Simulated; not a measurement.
# In2SbAs (R3m): settings compared

The runs below take In2SbAs through elastic constants, density of states, band structure, single point, equation of state, with PBEsol, LDA, r2SCAN.

Everything below comes from runs of the program. Logs are shortened: lines on timing, memory, paths and dates and some standing lists are left out, and cuts for length are marked.

**1. The structure**

It takes space group R3m (No. 160, trigonal). Conventional cell: a = 4.540 Å, b = 4.540 Å, c = 22.204 Å, α = 90.00°, β = 90.00°, γ = 120.00°. Around Sb (site symmetry 3m) lie 4 In at 2.82 to 2.88 Å. Around In (site symmetry 3m) lie 3 As at 2.74 Å and 1 Sb at 2.88 Å. In (site symmetry 3m) is surrounded by 1 As at 2.67 Å and 3 Sb at 2.82 Å. Around As (site symmetry 3m) lie 4 In at 2.67 to 2.74 Å.

The cell comes from a database or a generator and needn't be the stable form of this composition.

**2. Elastic constants, PBEsol**

The input, input.yaml:

```yaml
crystal:
  lattice:
    - [2.2698330372, 1.3104887151, 7.4013705548]
    - [-2.2698330372, 1.3104887151, 7.4013705548]
    - [0.0, -2.6209774301, 7.4013705548]
  atoms:
    - { symbol: Sb, position: [0.624691, 0.624691, 0.624691] }
    - { symbol: In, position: [0.495133, 0.495133, 0.495133] }
    - { symbol: In, position: [0.004911, 0.004911, 0.004911] }
    - { symbol: As, position: [0.125265, 0.125265, 0.125265] }
hamiltonian:
  xc: pbesol
  pseudopotentials: { kind: paw }
kpoints:
  mp_grid: { grid: [6, 6, 6] }
scf:
  occupations: { method: fermi_dirac, width: 0.05 }
output:
  forces: true
  stress: true
elastic:
  mode: relaxed_ion
  stencil: two_point
```

Potentials or basis: built-in PAW.

Launch:

```console
> dft run input.yaml --threads 2 --pin off --max-ram 5632MiB --backend cpu --events-out ev --progress --plain --runs-dir out
```

Log:

```text
Warning: RAYON_NUM_THREADS=2 ignored (pool sized by the plan → 2); use --threads N
Engine: dft, aarch64-unknown-linux-gnu
Pseudopotentials: kind: paw
Pseudopotential: Sb, paw, valence charge 15, recommended cutoff 420 eV (normal), Sb.paw
Pseudopotential: In, paw, valence charge 13, recommended cutoff 420 eV (normal), In.paw
Pseudopotential: As, paw, valence charge 15, recommended cutoff 420 eV (normal), As.paw
Functional definition: PBEsol
  exchange = pbesol_x
  correlation = pbesol_c
Crystal: 4 atoms, lattice volume = 132.096 Å³
Basis set: ecut = 420 eV, 2575 PW (Γ), exchange–correlation on 108×108×108 points (8 copies of the dense FFT grid, shifted against one another)
Bands: 34, of which v1, the nominal top of the filled ones, is band 28 counted from 1 (27 counted from 0)
Symmetry: 6 space group operations
Space group: R3m (ITA 160), of the structure as read, at distance tolerance 5.1e-5 Å
k-points: 32 of 216 (time reversal used)
Non-local potential: Sb, projectors of the file, l = 0: 2, l = 1: 2, l = 2: 2, l = 3: 2
Non-local potential: In, projectors of the file, l = 0: 2, l = 1: 2, l = 2: 2, l = 3: 2
Non-local potential: As, projectors of the file, l = 0: 2, l = 1: 2, l = 2: 3, l = 3: 1
PAW form: soft (Blöchl's): semilocal exchange-correlation on the pseudo side does not see the compensation charge
PAW frozen core: Sb, regenerated for the run's functional, and the local potential with it (the file was generated under x = pbe(κ = 0.804, μ = 0.2195149727645171), c = pbe(β = 0.06672455060314922))
PAW frozen core: In, regenerated for the run's functional, and the local potential with it (the file was generated under x = pbe(κ = 0.804, μ = 0.2195149727645171), c = pbe(β = 0.06672455060314922))
PAW frozen core: As, regenerated for the run's functional, and the local potential with it (the file was generated under x = pbe(κ = 0.804, μ = 0.2195149727645171), c = pbe(β = 0.06672455060314922))
PAW one-centre angular grid: Sb, 590 points (default); XC on 64 Gauss nodes
PAW one-centre angular grid: In, 590 points (default); XC on 64 Gauss nodes
PAW one-centre angular grid: As, 590 points (default); XC on 64 Gauss nodes
[... 461 lines left out ...]
  max |Σ_I F_I| component: 4.01e-9 eV/Å
--- Stress (GPa, compression-positive) ---
       -2.167651       0.000000       0.000000
        0.000000      -2.167651       0.000000
        0.000000       0.000000      -2.128949
  P = ⅓ Tr σ = -2.1548 GPa (-21.548 kbar)
--- Band table (eV; the first three rows and the last of 32) ---
  k-point 0: bands = ["-28.6111", "-28.6111", "-28.6028", "-28.6002", "-28.6002", "-21.6422", "-21.6365", "-21.6365", "-21.6194", "-21.6194", "-7.8732", "-7.8195", "-7.8195", "-7.7569", "-7.7569", "-7.6919", "-7.6481", "-7.6481", "-7.5751", "-7.5751", "-4.5049", "-2.8951", "1.1818", "5.5380", "5.5380", "5.6358", "6.5324", "6.7320", "6.7320", "7.4136", "9.9291", "9.9291", "9.9727", "10.7187"]
  k-point 1: bands = ["-28.6111", "-28.6110", "-28.6027", "-28.6002", "-28.6002", "-21.6420", "-21.6366", "-21.6363", "-21.6195", "-21.6190", "-7.8781", "-7.8248", "-7.8130", "-7.7594", "-7.7554", "-7.6890", "-7.6529", "-7.6422", "-7.5783", "-7.5750", "-4.3186", "-2.7369", "1.2521", "3.9797", "4.6496", "5.2889", "6.1003", "6.2430", "7.5571", "8.6016", "9.5753", "10.4012", "10.6259", "10.8045"]
  k-point 2: bands = ["-28.6111", "-28.6109", "-28.6027", "-28.6002", "-28.6001", "-21.6415", "-21.6369", "-21.6360", "-21.6195", "-21.6181", "-7.8958", "-7.8263", "-7.8014", "-7.7636", "-7.7509", "-7.6965", "-7.6504", "-7.6317", "-7.5843", "-7.5736", "-3.8642", "-2.3814", "1.1987", "2.4848", "3.6053", "4.8927", "5.1224", "5.5562", "8.2174", "8.7694", "9.6109", "10.9895", "11.5813", "11.7155"]
  k-point 31: bands = ["-28.6111", "-28.6111", "-28.6028", "-28.6002", "-28.6002", "-21.6422", "-21.6365", "-21.6365", "-21.6194", "-21.6194", "-7.8697", "-7.8186", "-7.8186", "-7.7558", "-7.7558", "-7.6965", "-7.6499", "-7.6499", "-7.5754", "-7.5754", "-4.3234", "-3.2963", "2.8602", "3.0918", "5.6828", "5.6828", "6.4348", "6.4348", "6.8634", "7.9785", "10.5514", "10.5514", "10.6661", "10.6661"]
--- Elastic constants: 3 strain directions × 2 members + reference (group order 6) ---
  dense FFT box of the reference and of every strained cell: 54×54×54
  strains applied: 11, 33, 23; error gains: componentwise 1.00 (the most a stress slope's error grows in a printed constant), spectral 1.41 (1 for all six strains in a standard setting)
  reference relaxed by the batch: 4 steps; max|allowed force component| 1.71e-2 eV/Å at the deck's positions, 4.66e-5 at the last accepted step, 4.66e-5 by the solve of record
  largest displacement 2.3e-3 Å; the constants are those of the deck's cell at these positions:
  atoms:
    - { symbol: Sb, position: [0.6246638107470202, 0.6246638107470202, 0.6246638107470202] }
    - { symbol: In, position: [0.4952359529742205, 0.4952359529742205, 0.4952359529742205] }
    - { symbol: In, position: [0.004832779774687222, 0.004832779774687222, 0.004832779774687223] }
    - { symbol: As, position: [0.1252674565040721, 0.1252674565040721, 0.12526745650407206] }
  C = ∂σ_k/∂η_j (tension-positive GPa; Voigt order 11 22 33 23 13 12):
        67.608     24.763     18.359     -6.327      0.000     -0.000
        24.763     67.608     18.359      6.327     -0.000      0.000
        18.402     18.402     75.941      0.000      0.000      0.000
        -6.327      6.327      0.000     19.577     -0.000      0.000
         0.000     -0.000      0.000     -0.000     19.577     -6.327
         0.000     -0.000      0.000      0.000     -6.327     21.423
  reference stress σ⁰ (GPa):      2.168      2.168      2.129     -0.000     -0.000     -0.000
  C* (energy form; C + prestress term) asymmetry max|C*_kj − C*_jk| = 5.021e-3 GPa — a small one proves nothing (zero by symmetry where the batch's group is 432, −43m or m−3m); a large one is finite-difference/SCF noise where every solve meets its electron count
  moduli (Voigt/Reuss/Hill, GPa): K = 37.13/37.13/37.13   G = 22.09/19.90/20.99   E = 52.99   ν = 0.262
  mechanically stable: yes (min eigenvalue of sym C = 14.11 GPa)
  strain η (Voigt 11):  stress-route row diagonal C_11 = 67.61 GPa, energy-path curvature d²(F+E_count+ΔE)/dδ²/Ω₀ = 67.64 GPa
         δ    σ_11 (GPa)             F (eV)   n_scf  n_hpsi   n_pw
    -2.000e-3       2.0317      -22272.3157911       4   31929   2610   relax 5 steps, max|allowed force component| 7.47e-6 eV/Å
     2.000e-3       2.3021      -22272.3086514       4   31866   2618   relax 3 steps, max|allowed force component| 1.61e-5 eV/Å
  strain η (Voigt 33):  stress-route row diagonal C_33 = 75.94 GPa, energy-path curvature d²(F+E_count+ΔE)/dδ²/Ω₀ = 75.95 GPa
         δ    σ_33 (GPa)             F (eV)   n_scf  n_hpsi   n_pw
    -2.000e-3       1.9766      -22272.3157232       4   14914   2599   relax 3 steps, max|allowed force component| 8.73e-6 eV/Å
     2.000e-3       2.2803      -22272.3087012       4   14902   2611   relax 4 steps, max|allowed force component| 1.19e-5 eV/Å
  strain η (Voigt 23):  stress-route row diagonal C_44 = 19.58 GPa, energy-path curvature d²(F+E_count+ΔE)/dδ²/Ω₀ = 18.50 GPa
         δ    σ_23 (GPa)             F (eV)   n_scf  n_hpsi   n_pw
    -2.000e-3      -0.0392      -22272.3123048       4   31760   2606   relax 4 steps, max|allowed force component| 2.19e-5 eV/Å
     2.000e-3       0.0391      -22272.3123046       4   31677   2606   relax 3 steps, max|allowed force component| 1.47e-5 eV/Å
```

elastic.tsv:

```text
# convention: tension-positive GPa; Voigt order 11 22 33 23 13 12; engineering shear strains; stresses and constants hold the Pulay correction, whose part of sigma0, of c and of each member's stress the lines and columns named pulay_correction_..._gpa give (of c_energy it is that of c and, on the columns of strains 1 to 3, that of sigma0; of a layer's constants it is that of c in the plane, times a tenth of its plane spacing in ang); where a line pulay_correction_withheld stands none holds it
[... 16 lines left out ...]
6	5.3720450834e-15	-1.7906816945e-15	1.3588040250e-15	4.5162823601e-16	-6.3273815921e0	2.1422625268e1	5.3720450834e-15	-1.7906816945e-15	1.3588040250e-15	4.5162823601e-16	-6.3273815921e0	2.1422625268e1	1.0748335081e-17	-3.5827783603e-18	3.7197843041e-18	-5.9771190800e-20	-7.5922796368e-4	3.9483685179e-3
```

Run time: 13 min. Hardware: 2 threads of Arm Neoverse N1, shared host; peak memory 0.66 GiB.

What came out:

| Quantity | Value |
| --- | --- |
| Free energy | -22272.3123 eV |
| Pressure | -2.2 GPa |
| Band gap on the k mesh | none (metal or under the smearing width) |
| Voigt bulk modulus | 37 GPa |

Elastic tensor in Voigt notation (GPa, in the Cartesian axes of the cell as first typed):
```
68 25 18 -6  0  0
25 68 18  6  0  0
18 18 76  0  0  0
-6  6  0 20  0  0
 0  0  0  0 20 -6
 0  0  0  0 -6 21
```

Caveat: elastic constants of metals need much finer meshes, so these are rough; the PAW data sets come from PBE, with cores solved anew for the run's functional, which leaves a small shift of forces and pressure. Spin-orbit coupling is left out, which matters for the levels of Sb.

**3. Density of states, PBEsol**

Changes to input.yaml since step 2:

```diff
@@ -17,2 +17,3 @@
   occupations: { method: fermi_dirac, width: 0.05 }
+  n_extra_bands: 10
 output:
@@ -20,4 +21,3 @@
   stress: true
-elastic:
-  mode: relaxed_ion
-  stencil: two_point
+  eigenvalues: true
+  dos: { projected: false, de: 0.05, nscf_kmesh: { grid: [9, 9, 9] } }
```

Potentials or basis: built-in PAW.

Launch:

```console
> dft run input.yaml --threads 2 --pin off --max-ram 5632MiB --backend cpu --events-out ev --progress --plain --runs-dir out
```

Wall time 37 s (2 threads of Arm Neoverse N1, shared host); peak memory 0.52 GiB.

Results (log left out):

* Free energy: -22272.3123 eV
* Pressure: -2.2 GPa
* Largest force: 0.017 eV/Å
* Band gap on the k mesh: none (metal or under the smearing width)
* Density of states at the Fermi level: 0.01 states/eV per cell

Forces on the atoms (eV/Å):
```
Sb   0.000  0.000 -0.008
In   0.000  0.000  0.017
In   0.000  0.000 -0.013
As   0.000  0.000  0.004
```

Levels at points of the mesh, in eV from the Fermi level:
| k point | band 24 | band 25 | band 26 | band 27 | band 28 | band 29 | band 30 | band 31 | band 32 | band 33 |
| --- | --- | --- | --- | --- | --- | --- | --- | --- | --- | --- |
| (0.00, 0.00, 0.00) | -1.18 | -1.18 | -1.08 | -0.18 | 0.02 | 0.02 | 0.70 | 3.21 | 3.21 | 3.26 |
| (0.00, 0.00, -0.50) | -5.26 | -2.67 | -2.56 | -1.99 | -1.43 | 1.49 | 2.02 | 3.48 | 3.65 | 5.04 |
| (0.00, -0.50, -0.50) | -5.52 | -2.28 | -2.23 | -1.03 | -0.96 | 0.34 | 1.34 | 1.46 | 4.01 | 4.02 |
| (-0.50, -0.50, -0.50) | -3.63 | -1.04 | -1.04 | -0.28 | -0.28 | 0.14 | 1.27 | 3.84 | 3.84 | 3.95 |

States per cell in windows of 1 eV (zero at the Fermi level; states under -8 eV left out):
```
from (eV)  total
     -8.0   0.00
     -7.0   0.00
     -6.0   2.59
     -5.0   0.90
     -4.0   0.65
     -3.0   3.60
     -2.0   3.31
     -1.0   0.95
      0.0   0.43
      1.0   2.48
      2.0   2.26
      3.0   2.99
      4.0   3.44
      5.0   2.64
      6.0   2.38
      7.0   2.98
```

Caveat: the PAW data sets come from PBE, with cores solved anew for the run's functional, which leaves a small shift of forces and pressure; the density of states is complete only up to the lowest level of the last band computed. Spin-orbit coupling is left out, which matters for the levels of Sb.

**4. Band structure, LDA**

Changes to input.yaml since step 3:

```diff
@@ -11,6 +11,13 @@
 hamiltonian:
-  xc: pbesol
+  xc: lda
   pseudopotentials: { kind: paw }
 kpoints:
-  mp_grid: { grid: [6, 6, 6] }
+  mp_grid: { grid: [7, 7, 7] }
+  band_path:
+    path:
+      - [[0.0, 0.0, 0.0], [0.5, 0.0, 0.0], [0.5, 0.1875668943, -0.1875668943]]
+      - [[0.8124331057, 0.5, 0.1875668943], [0.5, 0.5, 0.5], [0.0, 0.0, 0.0], [0.3437834471, 0.0, -0.3437834471]]
+      - [[0.6562165529, 0.3437834471, 0.0], [0.5, 0.5, 0.0], [0.6562165529, 0.6562165529, 0.1875668943], [0.5, 0.5, 0.5]]
+      - [[0.5, 0.0, 0.0], [0.8124331057, 0.3437834471, 0.3437834471]]
+    npoints: 14
 scf:
@@ -22,2 +29,2 @@
   eigenvalues: true
-  dos: { projected: false, de: 0.05, nscf_kmesh: { grid: [9, 9, 9] } }
+  fatbands: true
```

Launch:

```console
> dft run input.yaml --threads 2 --pin off --max-ram 5632MiB --backend cpu --events-out ev --progress --plain --runs-dir out
```

Run time: 55 s. Hardware: 2 threads of Arm Neoverse V1, shared host; peak memory 0.58 GiB.

It converged, with:

```yaml
Free_energy: -22024.1685 eV
Pressure: -3.5 GPa
Largest_force: 0.035 eV/Å
Band_gap_on_the_k_mesh: none (metal or under the smearing width)
```

Forces in eV/Å, atoms in the order of the input:
```
Sb   0.000  0.000  0.018
In   0.000  0.000  0.035
In   0.000  0.000 -0.027
As   0.000  0.000 -0.026
```

Levels at the corners of the path, in eV from the Fermi level:
```csv
point,band 25,band 26,band 27,band 28,band 29,band 30,band 31,band 32
Γ,-1.16,-1.16,-0.16,0.04,0.04,0.63,3.21,3.21
L,-2.65,-2.54,-1.97,-1.41,1.46,2.01,3.47,3.62
B1,-3.08,-2.82,-1.87,-1.63,1.91,2.00,3.67,4.40
B,-3.08,-2.82,-1.87,-1.63,1.91,2.00,3.67,4.40
Z,-1.01,-1.01,-0.26,-0.26,0.09,1.21,3.83,3.83
Γ,-1.16,-1.16,-0.16,0.04,0.04,0.63,3.21,3.21
X,-3.15,-2.79,-1.94,-1.63,1.75,2.48,3.54,4.10
Q,-3.15,-2.79,-1.94,-1.63,1.75,2.48,3.54,4.10
F,-2.26,-2.20,-1.00,-0.94,0.28,1.34,1.45,4.02
P1,-2.26,-2.19,-1.62,-1.04,0.87,1.46,1.71,3.83
Z,-1.01,-1.01,-0.26,-0.26,0.09,1.21,3.83,3.83
L,-2.65,-2.54,-1.97,-1.41,1.46,2.01,3.47,3.62
P,-2.26,-2.19,-1.62,-1.04,0.87,1.46,1.71,3.83
```

Caveat: spin-orbit coupling is left out, which moves the levels of the heavy elements; the PAW data sets come from PBE, with cores solved anew for the run's functional, which leaves a small shift of forces and pressure.

**5. Single point, LDA, 31.04 Å³/atom (volume scaled by 0.94)**

The input, input.yaml:

```yaml
crystal:
  lattice:
    - [2.2234969123, 1.2837365409, 7.2502797809]
    - [-2.2234969123, 1.2837365409, 7.2502797809]
    - [0.0, -2.5674730818, 7.2502797809]
  atoms:
    - { symbol: Sb, position: [0.624691, 0.624691, 0.624691] }
    - { symbol: In, position: [0.495133, 0.495133, 0.495133] }
    - { symbol: In, position: [0.004911, 0.004911, 0.004911] }
    - { symbol: As, position: [0.125265, 0.125265, 0.125265] }
hamiltonian:
  xc: lda
  pseudopotentials: { kind: paw }
kpoints:
  mp_grid: { grid: [7, 7, 7] }
scf:
  occupations: { method: fermi_dirac, width: 0.05 }
output:
  forces: true
  stress: true
  eigenvalues: true
```

Launch:

```console
> dft run input.yaml --threads 2 --pin off --max-ram 5632MiB --backend cpu --events-out ev --progress --plain --runs-dir out
```

It took 14 s on 2 threads of Arm Neoverse V1, shared host; peak memory 0.44 GiB.

The run converged. Its results:

```
Free energy            : -22024.2841 eV
Pressure               : -1.0 GPa
Largest force          : 0.047 eV/Å
Band gap on the k mesh : none (metal or under the smearing width)
```

Caveat: the PAW data sets come from PBE, with cores solved anew for the run's functional, which leaves a small shift of forces and pressure.

**6. Single point, LDA, 31.70 Å³/atom (volume scaled by 0.96)**

Changes to input.yaml since step 5:

```diff
@@ -2,5 +2,5 @@
   lattice:
-    - [2.2234969123, 1.2837365409, 7.2502797809]
-    - [-2.2234969123, 1.2837365409, 7.2502797809]
-    - [0.0, -2.5674730818, 7.2502797809]
+    - [2.2391558572, 1.292777237, 7.3013397715]
+    - [-2.2391558572, 1.292777237, 7.3013397715]
+    - [0.0, -2.5855544739, 7.3013397715]
   atoms:
```

Potentials or basis: built-in PAW.

Launch:

```console
> dft run input.yaml --threads 2 --pin off --max-ram 5632MiB --backend cpu --events-out ev --progress --plain --runs-dir out
```

Run time: 14 s. Hardware: 2 threads of Arm Neoverse V1, shared host; peak memory 0.44 GiB.

The run converged. Its results:

```yaml
Free_energy: -22024.2597 eV
Pressure: -1.9 GPa
Largest_force: 0.030 eV/Å
Band_gap_on_the_k_mesh: none (metal or under the smearing width)
```

Caveat: the PAW data sets come from PBE, with cores solved anew for the run's functional, which leaves a small shift of forces and pressure.

**7. Single point, LDA, 32.36 Å³/atom (volume scaled by 0.98)**

Changes to input.yaml since step 6:

```diff
@@ -2,5 +2,5 @@
   lattice:
-    - [2.2391558572, 1.292777237, 7.3013397715]
-    - [-2.2391558572, 1.292777237, 7.3013397715]
-    - [0.0, -2.5855544739, 7.3013397715]
+    - [2.2545987994, 1.3016932238, 7.3516954302]
+    - [-2.2545987994, 1.3016932238, 7.3516954302]
+    - [0.0, -2.6033864475, 7.3516954302]
   atoms:
```

Launch:

```console
> dft run input.yaml --threads 2 --pin off --max-ram 5632MiB --backend cpu --events-out ev --progress --plain --runs-dir out
```

Wall time 14 s (2 threads of Arm Neoverse V1, shared host); peak memory 0.45 GiB.

It converged, with:

| Item | Value |
| --- | --- |
| Free energy | -22024.2206 eV |
| Pressure | -2.8 GPa |
| Largest force | 0.033 eV/Å |
| Band gap on the k mesh | none (metal or under the smearing width) |

Caveat: the PAW data sets come from PBE, with cores solved anew for the run's functional, which leaves a small shift of forces and pressure.

**8. Single point, LDA, 33.02 Å³/atom**

Changes to input.yaml since step 7:

```diff
@@ -2,5 +2,5 @@
   lattice:
-    - [2.2545987994, 1.3016932238, 7.3516954302]
-    - [-2.2545987994, 1.3016932238, 7.3516954302]
-    - [0.0, -2.6033864475, 7.3516954302]
+    - [2.2698330372, 1.3104887151, 7.4013705548]
+    - [-2.2698330372, 1.3104887151, 7.4013705548]
+    - [0.0, -2.6209774301, 7.4013705548]
   atoms:
```

Launch:

```console
> dft run input.yaml --threads 2 --pin off --max-ram 5632MiB --backend cpu --events-out ev --progress --plain --runs-dir out
```

Wall time 15 s (2 threads of Arm Neoverse V1, shared host); peak memory 0.45 GiB.

It converged, with:

```yaml
Free_energy: -22024.1685 eV
Pressure: -3.5 GPa
Largest_force: 0.035 eV/Å
Band_gap_on_the_k_mesh: none (metal or under the smearing width)
```

Caveat: the PAW data sets come from PBE, with cores solved anew for the run's functional, which leaves a small shift of forces and pressure.

**9. Single point, LDA, 33.68 Å³/atom (volume scaled by 1.02)**

Changes to input.yaml since step 8:

```diff
@@ -2,5 +2,5 @@
   lattice:
-    - [2.2698330372, 1.3104887151, 7.4013705548]
-    - [-2.2698330372, 1.3104887151, 7.4013705548]
-    - [0.0, -2.6209774301, 7.4013705548]
+    - [2.2848654822, 1.3191677012, 7.4503876823]
+    - [-2.2848654822, 1.3191677012, 7.4503876823]
+    - [0.0, -2.6383354024, 7.4503876823]
   atoms:
```

Potentials or basis: built-in PAW.

Launch:

```console
> dft run input.yaml --threads 2 --pin off --max-ram 5632MiB --backend cpu --events-out ev --progress --plain --runs-dir out
```

Wall time 16 s (2 threads of Arm Neoverse V1, shared host); peak memory 0.45 GiB.

Results (log left out):

```yaml
Free_energy: -22024.1052 eV
Pressure: -4.2 GPa
Largest_force: 0.045 eV/Å
Band_gap_on_the_k_mesh: none (metal or under the smearing width)
```

Caveat: the PAW data sets come from PBE, with cores solved anew for the run's functional, which leaves a small shift of forces and pressure.

(Continued in part 2 of 2.)
